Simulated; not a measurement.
Structure: Be2TlBO3F2 (from a published structure), at its r2SCAN+rVV10 minimum. Space group R32 (No. 155), trigonal; conventional cell a = 4.438 Å, c = 19.079 Å, 12.05 Å³ an atom. Be has 1 F at 1.53 Å and 3 O at 1.63 Å; Tl has 6 F at 2.79 Å; B has 3 O at 1.37 Å; O has 1 B at 1.37 Å and 2 Be at 1.63 Å; F has 1 Be at 1.53 Å and 3 Tl at 2.79 Å.

```yaml
crystal:
  lattice:
    - [2.21904, 1.28116, 6.35973]
    - [-2.21904, 1.28116, 6.35973]
    - [0.00000, -2.56233, 6.35973]
  atoms:
    - { symbol: Be, position: [0.19571, 0.19571, 0.19571] }
    - { symbol: Be, position: [0.80429, 0.80429, 0.80429] }
    - { symbol: Tl, position: [0.00000, 0.00000, 0.00000] }
    - { symbol: B, position: [0.50000, 0.50000, 0.50000] }
    - { symbol: O, position: [0.19115, 0.50000, 0.80885] }
    - { symbol: O, position: [0.80885, 0.19115, 0.50000] }
    - { symbol: O, position: [0.50000, 0.80885, 0.19115] }
    - { symbol: F, position: [0.27589, 0.27589, 0.27589] }
    - { symbol: F, position: [0.72411, 0.72411, 0.72411] }
```

4 runs of a PAW code on this cell differ in the functional (and in the settings that go with it). Levels are in eV from each run's valence top; v1 is the last filled band, c1 the first empty one.

Run A, mean stress +1.4 GPa (compression positive):
```
point     v4     v3     v2     v1    c1    c2
    Γ  -2.18  -1.63  -1.38  -1.38  7.51  9.54
    T  -2.18  -1.41  -1.41  -1.01  6.15  9.67
   H₂  -2.08  -1.89  -1.83   0.00  7.95  8.14
```

Run B, mean stress +4.5 GPa (compression positive):
```
point     v4     v3     v2     v1    c1    c2
    Γ  -1.54  -1.54  -0.83  -0.83  5.61  7.28
    T  -1.53  -0.99  -0.85  -0.85  4.33  7.39
   H₂  -1.48  -1.30  -1.20   0.00  6.03  6.22
```

Run C, mean stress +0.9 GPa (compression positive):
```
point     v4     v3     v2     v1    c1    c2
    Γ  -1.69  -1.61  -0.95  -0.95  5.98  7.97
    T  -1.68  -0.97  -0.97  -0.97  4.66  8.08
   H₂  -1.60  -1.42  -1.35   0.00  6.42  6.63
```

Run D, mean stress +1.4 GPa (compression positive):
```
point     v4     v3     v2     v1    c1    c2
    Γ  -2.16  -1.61  -1.36  -1.36  6.77  8.77
    T  -2.16  -1.38  -1.38  -1.00  5.43  8.90
   H₂  -2.05  -1.87  -1.80   0.00  7.21  7.41
```

Task: Match the runs to PBE, r2SCAN, HSE06, PBE0.

Result: A is PBE0, B is PBE, C is r2SCAN, D is HSE06. In order of the gap: PBE 4.33, r2SCAN 4.66, HSE06 5.43, PBE0 6.15 eV.

Spin-unpolarised calculation; the starting structure is a published one, and the numbers are computed.

Spin-orbit coupling is left out; in compounds of Pb, Bi, Tl or Hg it can lower a gap by up to about 1 eV, split its edges or invert the bands.

The stress of a hybrid is loosely converged in these runs.

Time and hardware: 4 of the runs behind this (inputs of 9 atoms) took 14 s to 1.9 min of wall time each, on 2 threads (processor not recorded). Among them: PBE band structure, 14 s; r2SCAN single point, 23 s; r2SCAN+rVV10 relaxation, 1.9 min. Launch command: `dft run input.yaml --threads 2 --pin off --max-ram 18432MiB --backend cpu --events-out ev --progress --plain --runs-dir out`. Each time covers all that its run computed. The program was a development build.
